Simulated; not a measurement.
VCu3Se4 (P-43m) from a database structure at its r2SCAN geometry, run in a plane-wave code at 4 levels of theory. No magnetic order and no zero-point or thermal motion.

The PBE+SOC input:
```yaml
crystal:
  lattice:
    - [5.5806903044, 0.0, 0.0]
    - [0.0, 5.5806903044, 0.0]
    - [0.0, 0.0, 5.5806903044]
  atoms:
    - { symbol: V, position: [0.0, 0.0, 0.0] }
    - { symbol: Cu, position: [0.0, 0.5, 0.0] }
    - { symbol: Cu, position: [0.0, 0.0, 0.5] }
    - { symbol: Cu, position: [0.5, 0.0, 0.0] }
    - { symbol: Se, position: [0.2428253393, 0.2428253393, 0.2428253393] }
    - { symbol: Se, position: [0.7571746607, 0.7571746607, 0.2428253393] }
    - { symbol: Se, position: [0.2428253393, 0.7571746607, 0.7571746607] }
    - { symbol: Se, position: [0.7571746607, 0.2428253393, 0.7571746607] }
kpoints:
  mp_grid: { grid: [6, 6, 6] }
  band_path:
    path:
      - [0.0, 0.0, 0.0]
      - [0.0, 0.5, 0.0]
      - [0.5, 0.5, 0.0]
      - [0.5, 0.5, 0.5]
      - [0.0, 0.0, 0.5]
      - [0.1666666667, -0.5, -0.5]
    npoints: 1
hamiltonian:
  xc: pbe
scf:
  occupations: { method: fermi_dirac, width: 0.02 }
  n_extra_bands: 12
magnetization:
  noncollinear: true
  spin_orbit: true
output:
  forces: true
  stress: true
  eigenvalues: true
```

Main results, then, where recorded, the levels near the gap in eV from the Fermi energy (columns number the bands from 0), one row a point of the path (Γ, X, M, R, X, R–M (0.67)):
```
Crystal: 8 atoms, lattice volume = 173.806 Å³
Symmetry: 24 space group operations + 24 with time reversal
Magnetic group: BNS 215.71 (UNI 1573)
```
```
Basis set: ecut = 420 eV, 3407 PW (Γ)
k-points: 20 of 216 (time reversal used)
SCF converged after 16 iterations
Free energy (F): -44670.002910 eV
Fermi energy:    8.950186 eV
--- Forces (eV/Å), atoms counted from 1 ---
  atom   1  V       0.00000      0.00000      0.00000
  atom   2  Cu      0.00000      0.00000      0.00000
  atom   3  Cu      0.00000      0.00000      0.00000
  atom   4  Cu      0.00000      0.00000      0.00000
  atom   5  Se      0.17071      0.17071      0.17071
  atom   6  Se    -0.17071    -0.17071      0.17071
  atom   7  Se      0.17071    -0.17071    -0.17071
  atom   8  Se    -0.17071      0.17071    -0.17071
--- Stress (GPa, compression-positive) ---
        2.133188       0.000000       0.000000
        0.000000       2.133188       0.000000
        0.000000       0.000000       2.133188
  P = ⅓ Tr σ = 2.1332 GPa (21.332 kbar)
```

The PBE+SOC gap is indirect, 0.82 eV (R to X), below the direct gap of 1.20 eV at R–M (0.67 of the way from R).

**Question.** Another run on the same cell gave
```
Basis set: ecut = 500 eV, 4385 PW (Γ)
k-points: 20 of 216 (time reversal used)
SCF converged after 12 iterations
Free energy (F): -44727.892357 eV
Fermi energy:    8.290130 eV
--- Forces (eV/Å), atoms counted from 1 ---
  atom   1  V       0.00000      0.00000      0.00000
  atom   2  Cu      0.00000      0.00000      0.00000
  atom   3  Cu      0.00000      0.00000      0.00000
  atom   4  Cu      0.00000      0.00000      0.00000
  atom   5  Se      0.00044      0.00044      0.00044
  atom   6  Se    -0.00044    -0.00044      0.00044
  atom   7  Se      0.00044    -0.00044    -0.00044
  atom   8  Se    -0.00044      0.00044    -0.00044
--- Stress (GPa, compression-positive) ---
        0.021692       0.000000       0.000000
        0.000000       0.021692       0.000000
        0.000000       0.000000       0.021692
  P = ⅓ Tr σ = 0.0217 GPa (0.217 kbar)
```
```tsv
band_62	band_63	band_64	band_65	band_66	band_67	band_68	band_69
-1.581	-1.581	-0.577	-0.577	-0.577	1.097	1.097	1.832
-1.549	-1.432	-1.336	-0.571	-0.571	0.994	1.267	1.441
-1.724	-1.561	-0.946	-0.946	-0.179	1.235	1.271	1.673
-1.694	-1.694	0.000	0.000	0.000	1.619	1.619	2.046
-1.549	-1.432	-1.336	-0.571	-0.571	0.994	1.267	1.441
-1.639	-1.594	-0.736	-0.736	-0.134	1.210	1.519	1.661
```
Which level of theory gave it?

**Answer.** It is r2SCAN, on 6×6×6; the blocks that differ from the first input, but for the band path:
```yaml
hamiltonian:
  xc: r2scan
scf:
  occupations: { method: fixed }
  n_extra_bands: 6
```
(magnetization left out)
With r2SCAN the valence top lies at R and the conduction bottom at X, 0.99 eV higher; the smallest vertical gap, at R–M (0.67 of the way from R), is 1.34 eV. The mean stress is close to zero (0.02 GPa).

**Question.** Another run on the same cell gave
```
Basis set: ecut = 420 eV, 3407 PW (Γ)
k-points: 10 of 64 (time reversal used)
hybrid outer 1: dexx = +8.096e-2 eV, tail = 7.98e-4 eV
hybrid outer 2: dexx = +7.639e-6 eV, tail = 2.77e-7 eV, Δε = 4.11e-3 eV, ΔF = 8.68e-3 eV/Å
hybrid outer 3: dexx = +1.603e-8 eV, tail = 5.73e-9 eV, Δε = 2.89e-4 eV, ΔF = 3.20e-6 eV/Å
hybrid SCF converged: 3 outer / 25 inner (+5 warm-up)
Free energy (F): -44670.192996 eV
Fermi energy:    7.828928 eV
--- Forces (eV/Å), atoms counted from 1 ---
  atom   1  V       0.00000      0.00000      0.00000
  atom   2  Cu      0.00000      0.00000      0.00000
  atom   3  Cu      0.00000      0.00000      0.00000
  atom   4  Cu      0.00000      0.00000      0.00000
  atom   5  Se    -0.21040    -0.21040    -0.21040
  atom   6  Se      0.21040      0.21040    -0.21040
  atom   7  Se    -0.21040      0.21040      0.21040
  atom   8  Se      0.21040    -0.21040      0.21040
--- Stress (GPa, compression-positive) ---
        0.460152       0.000000       0.000000
        0.000000       0.460152       0.000000
        0.000000       0.000000       0.460152
  P = ⅓ Tr σ = 0.4602 GPa (4.602 kbar)
```
```tsv
band_62	band_63	band_64	band_65	band_66	band_67	band_68	band_69
-1.802	-1.802	-0.769	-0.769	-0.769	1.871	1.871	2.452
-1.950	-1.795	-1.741	-0.679	-0.679	1.732	2.036	2.096
-2.112	-1.812	-1.101	-1.101	-0.174	1.833	2.039	2.484
-1.929	-1.929	0.000	0.000	0.000	2.426	2.426	2.709
-1.950	-1.795	-1.741	-0.679	-0.679	1.732	2.036	2.096
-1.983	-1.841	-0.848	-0.848	-0.131	1.917	2.203	2.470
```
Which level of theory gave it?

**Answer.** It is HSE06, judged by the exchange loop and the size of the gap (a near hybrid could fit too), on 4×4×4; the blocks that differ from the first input, but for the band path:
```yaml
kpoints:
  mp_grid: { grid: [4, 4, 4] }
hamiltonian:
  xc: hse06
scf:
  occupations: { method: fixed }
  n_extra_bands: 6
```
(magnetization left out)
With HSE06 the valence top lies at R and the conduction bottom at X, 1.73 eV higher; the smallest vertical gap, at M, is 2.01 eV. The mean stress, +0.5 GPa, is small, and the program warns that its thresholds are loose for a hybrid's stress.

**Question.** In the first input these blocks are replaced (the band path and keys that only write files left aside):
```yaml
kpoints:
  mp_grid: { grid: [4, 4, 4] }
hamiltonian:
  xc: pbe0
scf:
  occupations: { method: fixed }
  n_extra_bands: 6
```
(magnetization left out)
What comes out?

**Answer.**
```
Basis set: ecut = 420 eV, 3407 PW (Γ)
k-points: 10 of 64 (time reversal used)
hybrid outer 1: dexx = +1.147e-1 eV, tail = 9.42e-4 eV
hybrid outer 2: dexx = +1.065e-5 eV, tail = 3.77e-7 eV, Δε = 6.94e-3 eV, ΔF = 9.51e-3 eV/Å
hybrid outer 3: dexx = +2.536e-8 eV, tail = 4.51e-9 eV, Δε = 2.77e-4 eV, ΔF = 5.07e-5 eV/Å
hybrid SCF converged: 3 outer / 22 inner (+5 warm-up)
Free energy (F): -44670.465107 eV
Fermi energy:    7.476097 eV
--- Forces (eV/Å), atoms counted from 1 ---
  atom   1  V       0.00000      0.00000      0.00000
  atom   2  Cu      0.00000      0.00000      0.00000
  atom   3  Cu      0.00000      0.00000      0.00000
  atom   4  Cu      0.00000      0.00000      0.00000
  atom   5  Se    -0.21911    -0.21911    -0.21911
  atom   6  Se      0.21911      0.21911    -0.21911
  atom   7  Se    -0.21911      0.21911      0.21911
  atom   8  Se      0.21911    -0.21911      0.21911
--- Stress (GPa, compression-positive) ---
        0.324776       0.000000       0.000000
        0.000000       0.324776       0.000000
        0.000000       0.000000       0.324776
  P = ⅓ Tr σ = 0.3248 GPa (3.248 kbar)
```
```tsv
band_62	band_63	band_64	band_65	band_66	band_67	band_68	band_69
-1.830	-1.830	-0.792	-0.792	-0.792	2.583	2.583	3.153
-1.997	-1.848	-1.766	-0.693	-0.693	2.439	2.732	2.814
-2.160	-1.855	-1.131	-1.131	-0.178	2.524	2.757	3.210
-1.974	-1.974	0.000	0.000	0.000	3.147	3.147	3.423
-1.997	-1.848	-1.766	-0.693	-0.693	2.439	2.732	2.814
-2.024	-1.885	-0.871	-0.871	-0.133	2.614	2.919	3.195
```
PBE0 gives an indirect gap of 2.44 eV, from R to X; the least direct gap is 2.70 eV at M. The mean stress, +0.3 GPa, is small, and the program warns that its thresholds are loose for a hybrid's stress.

Small level splittings and stresses of the hybrids carry the error of their coarser meshes.

Totals of different functionals, or with and without spin-orbit coupling, can't be compared.

Only the levels marked +SOC include spin-orbit coupling.

Timing: 7 timed runs behind this (inputs of 8 atoms) took 19 s to 4 min of wall time each (median 35 s), on 4 threads of Arm Neoverse V1. For example: PBE relaxation, 19 s; PBE band structure, 23 s; r2SCAN single point, 25 s; r2SCAN relaxation, 35 s; HSE06 single point, 4 min; PBE0 single point, 4 min. Launch command: `dft run input.yaml --threads 4 --pin off --max-ram 5529MiB --backend cpu --events-out ev --progress --plain --runs-dir out`. Each time covers all that its run computed. The hosts were shared, and the program was a development build.
